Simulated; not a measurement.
## Cu$_{3}$Sn: energy along a strain

Cu$_{3}$Sn, Fm-3m, a = 6.052 Å. The structure is a Materials Project entry; whether it is the stable form wasn't checked. The program: PBEsol, PAW, 420 eV, Γ-centred 14×14×14 mesh on 4 atoms, Gaussian smearing 0.15 eV; no spin polarisation. Cell vectors (Å): 0.000 3.026 3.026; 3.026 0.000 3.026; 3.026 3.026 0.000. The cell is strained by x per cent times the pattern (1 -1 0 0 0 0) in the order xx yy zz yz xz xy (engineering shears), with fractional coordinates held. y is the free energy over the start, V0 = 13.855 Å³/atom. Symmetry makes y even in x.

```tsv
x (%)	y (meV/atom)
-2.00	0.09
-1.00	?
0.00	0.00
0.25	0.01
0.50	0.02
0.75	0.05
1.25	0.10
1.50	0.11
1.75	0.11
```

Task: Fit y = c2 x² + c4 x⁴ to the other rows, get the stiffness along the pattern, and predict the missing energy.

Result: Least squares on the rows shown. y = 0.08738 x² − 0.01639 x⁴. The clamped-ion stiffness p·C·p = 2 × 0.8738 eV × 160.2 / 13.855 Å³ = 20 GPa. With a term in x⁶ added, the coefficient of x² becomes 0.1012, 16 % more, which shows how far this figure hangs on the form. At x = -1.00 the fit asked for gives 0.07 meV/atom. The run gave 0.08 meV/atom, so the fit is 0.01 meV/atom too low, small in itself but 9 % of the span of the series.

The cubic cell resists this shear only weakly, and the resistance fades within the range sampled: the energy levels off at 0.11 meV/atom and is lower again at -2.00 %. The cubic structure is thus a very shallow minimum along this path, and the negative quartic term suggests a lower-energy distorted form further out, though the polynomial can't locate it.

The pattern probes C11 − C12, the classic soft shear of bcc-derived lattices such as this D0₃-type arrangement. To first order it leaves the nearest-neighbour bonds along ⟨111⟩ unchanged in length, so the restoring force must come from more distant neighbours and the band energy. The nearly full Cu d shell probably adds little directional stiffness. Such softness fits the known preference of Cu₃Sn for close-packed-derived order at low temperature, with vibrational entropy favouring the bcc-type phase on heating.

Holding the fractional coordinates costs nothing here, since symmetry fixes every site under this strain. The positive initial curvature says nothing about stability against other shears or finite-wavevector phonons.

Time and hardware: 9 of the runs behind this (PBEsol single point; inputs of 4 atoms) took 5.8 to 24 s of wall time each (median 23 s), on one thread of Intel Xeon 6975P-C (Granite Rapids). Launch command: `dft run input.yaml --threads 1 --pin off --max-ram 2560MiB --backend cpu --events-out ev --progress --plain --runs-dir out`. The hosts were shared, and the program was a development build.
